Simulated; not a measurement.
EuCd2As2:

```xyz
5
Lattice="4.4704 0.0000 0.0000 -2.2352 3.8715 0.0000 0.0000 0.0000 7.2776" Properties=species:S:1:pos:R:3 pbc="T T T"
Eu    0.0000    0.0000    0.0000
Cd    0.0000    2.5810    4.6195
Cd    2.2352    1.2905    2.6581
As    0.0000    2.5810    1.7776
As    2.2352    1.2905    5.4999
```

The cell is a database's computed one.

* Program: an electronic-structure code
* Task: relaxation of cell and atoms
* Functional: PBEsol
* Potentials or basis: built-in PAW
* Cutoff: 420 eV (not typed: the program's choice for these potentials)
* k mesh: 7 × 7 × 4
* Occupations: fermi-dirac, width 0.05 eV
* Spin: collinear spin, ferromagnetic start
* Starting moments: [7.0, 0.0, 0.0, 0.0, 0.0] μB

At the start: volume 25.19 Å³/atom.

Problem. How do energy, volume and symmetry change on relaxing?

Solution. It ends after 5 steps and the volume is 23.98 Å³/atom (-4.8 %); space group P-3m1 (No. 164, to 0.05 Å); moment 6.96 μB per cell.

Step by step:
| step | energy change (eV) | largest force (eV/Å) | volume (Å³) |
| --- | --- | --- | --- |
| 1 | 0.0000 | 0.0609 | 125.95 |
| 2 | -0.0434 | 0.0939 | 117.62 |
| 3 | -0.0532 | 0.0236 | 120.07 |
| 4 | -0.0534 | 0.0018 | 119.88 |
| 5 | -0.0515 | 0.0016 | 119.88 |

Final structure:
```yaml
crystal:
  lattice:
    - [4.42258, 0.00000, 0.00000]
    - [-2.21129, 3.83006, 0.00000]
    - [0.00000, 0.00000, 7.07742]
  atoms:
    - { symbol: Eu, position: [0.00000, 0.00000, 0.00000] }
    - { symbol: Cd, position: [0.33333, 0.66667, 0.63661] }
    - { symbol: Cd, position: [0.66667, 0.33333, 0.36339] }
    - { symbol: As, position: [0.33333, 0.66667, 0.23885] }
    - { symbol: As, position: [0.66667, 0.33333, 0.76115] }
```

Caveat: the plane-wave basis is chosen anew once the cell has moved, so the energies of steps on either side of that aren't comparable; a cell with one magnetic atom can't hold antiferromagnetic order, which such compounds often take; without U or exact exchange the f levels are misplaced, which can shift volumes; the PAW data sets come from PBE, with cores solved anew for the run's functional, which leaves a small shift of forces and pressure.

Run time: the PBEsol cell relaxation behind this (5 atoms in its input) needed 2.3 min of wall time on 2 threads of Intel Xeon at 2.5 GHz (Skylake/Cascade Lake), with a peak memory of 0.68 GiB. Command: `dft run input.yaml --threads 2 --pin off --max-ram 5632MiB --backend cpu --events-out ev --progress --plain --runs-dir out`. The host was shared with other jobs. The program was a development build.
